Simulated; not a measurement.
# BePd: equal strain of all cell vectors

The task here is to estimate one member of a computed series from the others.

Computed with an electronic-structure code (DFT PBEsol, scalar-relativistic, plane waves, PAW, unless a step's input says otherwise).

2 further runs of the same task are left out: 2 set aside as unsound or not needed.

**The starting structure**

It takes space group Pm-3m (No. 221, cubic). The conventional cell has a = 2.798 Å, b = 2.798 Å, c = 2.798 Å, α = 90.00°, β = 90.00°, γ = 90.00°. Be (site symmetry m-3m) has 8 Pd at 2.42 Å in its first shell of neighbours. Pd (site symmetry m-3m) is surrounded by 8 Be at 2.42 Å.

Structure file:

```
Be Pd
1.0
     2.79764    0.00000    0.00000
     0.00000    2.79764    0.00000
     0.00000    0.00000    2.79764
Be Pd
1 1
Direct
  0.00000 0.00000 0.00000
  0.50000 0.50000 0.50000
```

This cell was relaxed beforehand with the same method: volume 10.95 Å³/atom, gap on the mesh none (metal).

Set-up of the first run:

input.yaml

```yaml
crystal:
  lattice:
    - [2.7976391355, 0.0, 0.0]
    - [0.0, 2.7976391355, 0.0]
    - [0.0, 0.0, 2.7976391355]
  atoms:
    - { symbol: Be, position: [0.0, 0.0, 0.0] }
    - { symbol: Pd, position: [0.5, 0.5, 0.5] }
basis:
  ecutwfc: 420
kpoints:
  mp_grid: { grid: [18, 18, 18] }
hamiltonian:
  xc: pbesol
scf:
  occupations: { method: gaussian, width: 0.1 }
output:
  forces: true
  stress: true
  eigenvalues: true
```

Command:

```bash
$ dft run input.yaml --threads 1 --pin off --max-ram 2560MiB --backend cpu --events-out ev --progress --plain --runs-dir out
```

Steps of the session up to this table: Zero strain; Strain -1.0 %; The cell strained by +1.0 %; The cell strained by -2.0 %; The cell strained by +2.0 %; The cell strained by -3.0 %; At +3.0 %.

One of the session's tables, all rows but one given; the rest of the session is left out.

Lengths are those of the vectors of the cell that was run; stresses in GPa:

| strain (%) | ΔE (meV/atom) | a (Å) | b (Å) | c (Å) |
| --- | --- | --- | --- | --- |
| -3.0 | 58.9 | 2.714 | 2.714 | 2.714 |
| -2.0 | 25.2 | 2.742 | 2.742 | 2.742 |
| -1.0 | 6.1 | 2.770 | 2.770 | 2.770 |
| +0.0 | 0.0 | 2.798 | 2.798 | 2.798 |
| +1.0 | 5.7 | 2.826 | 2.826 | 2.826 |
| +2.0 | ? | ? | ? | ? |
| +3.0 | 47.6 | 2.882 | 2.882 | 2.882 |

**Question.** Estimate the row for strain (%) = +2.0.

Worked estimate for «ΔE (meV/atom)». A straight line through the neighbours (1.0, 5.7) and (3.0, 47.6) gives 5.7 + (47.6 − 5.7) × (2.0 − 1.0) / (3.0 − 1.0) = 26.6; a parabola fitted to 3 rows on both sides gives 21.6.

**Answer.** ΔE (meV/atom): 21.9; a (Å): 2.854; b (Å): 2.854; c (Å): 2.854. In «ΔE (meV/atom)» the line misses by +4.7 and the parabola by -0.3.

ΔE is over the unstrained cell. Stress in GPa, positive in compression, on the Cartesian axes of the input. 

Wall-clock times with 2 atoms in the input: PBEsol single point (7 runs), 1.5 to 4 s each; PBEsol cell relaxation, 10 s. They ran on one thread of AMD EPYC 9R45 (Zen 5) or Arm Neoverse V1. This isn't a like-for-like benchmark. The hosts were shared, so the times are rough. The program was a development build.
